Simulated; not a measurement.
# TiNi under changes of volume

One of the cells (13.340 Å³/atom); the others are scaled copies at fixed shape and fractional positions:

```xyz
2
Lattice="2.9881 0.0000 0.0000 0.0000 2.9881 0.0000 0.0000 0.0000 2.9881" Properties=species:S:1:pos:R:3 pbc="T T T"
Ni    0.0000    0.0000    0.0000
Ti    1.4940    1.4940    1.4940
```

The cell comes from a database or a generator and needn't be the stable form of this composition.

- Program: an electronic-structure code
- Functional: PBEsol
- Potentials or basis: built-in PAW
- Cutoff: 420 eV (not typed: the program's choice for these potentials)
- k mesh: 9 × 9 × 9
- Occupations: fermi-dirac, width 0.05 eV
- Spin: collinear spin, ferromagnetic start
- Starting moments: [1.0, 1.0] μB

| volume (Å³/atom) | energy over the lowest point (meV/atom) | pressure (GPa) |
| --- | --- | --- |
| 12.539 | 13.83 | 8.4 |
| 12.806 | 3.56 | 4.2 |
| 13.073 | 0.00 | 0.4 |
| 13.340 | ? | ? |
| 13.606 | 10.34 | -6.1 |
| 13.873 | 23.09 | -8.9 |
| 14.140 | 40.21 | -11.4 |

Task: What does the run at 13.340 Å³/atom give?

Result: Energy over the lowest point 2.46 meV/atom; pressure -3.1 GPa.

Worked out: A Birch-Murnaghan fit of order 3 (a polynomial in V^(-2/3)) to the other rows has its minimum at 13.09 Å³/atom with B0 = V·E''(V) = 176 GPa and B' = 4.3. It gives 2.48 meV/atom at 13.340 Å³/atom, against the run's 2.46, and -dE/dV = -3.2 GPa, against -3.1.

Energies are extrapolated to zero smearing.

Caveats: the PAW data sets come from PBE, with cores solved anew for the run's functional, which leaves a small shift of forces and pressure; the starting moments weren't kept.

Timing: 7 timed runs behind this (PBEsol single point; inputs of 2 atoms) needed 2.6 to 3.4 s of wall time each (median 2.9 s), on 2 threads of Arm Neoverse V1. Launch command: `dft run input.yaml --threads 2 --pin off --max-ram 5632MiB --backend cpu --events-out ev --progress --plain --runs-dir out`. The hosts were shared, and the program was a development build.
